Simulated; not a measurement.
A run of the program is set up as follows.

input.yaml

```yaml
crystal:
  lattice:
    - [3.1630007135, 0.0, 0.0]
    - [-1.5815003568, 2.7392389701, 0.0]
    - [0.0, 0.0, 24.126823365]
  atoms:
    - { symbol: S, position: [0.3333333333, 0.6666666667, 0.3108573345] }
    - { symbol: Mo, position: [0.6666666667, 0.3333333333, 0.3731138871] }
    - { symbol: S, position: [0.3333333333, 0.6666666667, 0.43534506] }
    - { symbol: S, position: [0.0, 0.0, 0.56465494] }
    - { symbol: Mo, position: [0.3333333333, 0.6666666667, 0.6269114927] }
    - { symbol: S, position: [0.0, 0.0, 0.6891426655] }
hamiltonian:
  xc: pbe
  pseudopotentials: { kind: paw, source: dft }
kpoints:
  mp_grid: { grid: [10, 10, 1] }
scf:
  occupations: { method: fermi_dirac, width: 0.05 }
output:
  forces: true
  eigenvalues: true
  write_density: true
  write_potential: true
  elf: true
  volumetric_format: npy
relax:
  f_tol: 0.02
  max_steps: 40
  constraints: [{ sites: [0, 1, 2] }]
efield:
  axis: 3
  dipole_correction: true
  ramp_width: 0.04
```

Potentials or basis: built-in PAW earlier set.

Command:

```sh
$ dft run input.yaml --threads 4 --pin off --max-ram 11264MiB --backend cpu --events-out ev --progress --plain --runs-dir out
```

Task: What does it give for the band gap on the k mesh?

Result: 1.45 eV, indirect (least direct gap 1.77 eV).

Task: What does it give for the work function of the lower face?

Result: 5.03 eV.

Task: Estimate the dipole across the slab.

Result: 0.000 e·Å.

Task: Estimate the work function of the upper face.

Result: 5.03 eV.

Step by step:
| step | energy change (eV) | largest force (eV/Å) |
| --- | --- | --- |
| 1 | 0.0000 | 1.3995 |
| 2 | -0.0909 | 1.3958 |
| 3 | -0.1129 | 1.3938 |
| 4 | -0.1223 | 1.3935 |
| 5 | -0.1276 | 1.3929 |
| 6 | -0.1303 | 1.3956 |
| 7 | -0.1316 | 1.4005 |

Time and hardware: the PBE relaxation behind this (6 atoms in its input) needed 29 s of wall time on 4 threads of Arm Neoverse V2, with a peak memory of 0.65 GiB. The host was shared, so the time is rough. The program was a development build.
